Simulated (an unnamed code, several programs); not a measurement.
RuSe2 (Pa-3) from a database of computed structures, relaxed with PBE in the unnamed code (plane waves, PAW): it is cubic, Pa-3 (No. 205); a = 5.998 Å in the conventional setting, 17.98 Å³ an atom. Around Ru lie 6 Se at 2.49 Å; around Se lie 3 Ru at 2.49 Å and 1 Se at 2.51 Å. The cell was then scaled with its shape and fractional coordinates held, which makes it stiffer than a relaxed compression. No spin polarisation and no zero-point or thermal motion.

```
V (Å³/atom)  E (meV/atom)
     16.905         31.69
     17.445          7.39
     17.984          0.00
     19.063         25.29
```

Q: Pass a cubic E = c₀ + c₁u + c₂u² + c₃u³, with u = V − 17.849 Å³, through these points.

A: c₀ = 0.41, c₁ = -6.468, c₂ = 25.604, c₃ = -2.7983 (meV and Å³).

Q: Where is the minimum, and what bulk modulus follows?

A: dE/du = 0 at u = +0.129, so V₀ = 17.98 Å³. B = V₀ d²E/dV² = 17.98 × (2c₂ + 6c₃u) = 17.98 × 49.042 = 882 meV/Å³, and 1 meV/Å³ is 0.16022 GPa: 141 GPa. A third-order Birch-Murnaghan fit to all five points gives 17.98 Å³ and 140 GPa.

Q: Predict the energy and the pressure at the withheld volume, 18.524 Å³.

A: With u = +0.675: E ≈ 6.85 meV and P = −dE/dV ≈ -3.89 GPa. The run gives 6.74 meV and, from its stress, -3.86 GPa.

Cost: 5 of the runs behind this (PBE single point; inputs of 12 atoms) took 6 to 6.9 s of wall time each (median 6.4 s), on 2 threads of Intel Xeon Platinum 8488C (Sapphire Rapids). Launch command: `dft run input.yaml --threads 2 --pin off --max-ram 3686MiB --backend cpu --events-out ev --progress --plain --runs-dir out`. The hosts were shared, and the unnamed code was a development build.
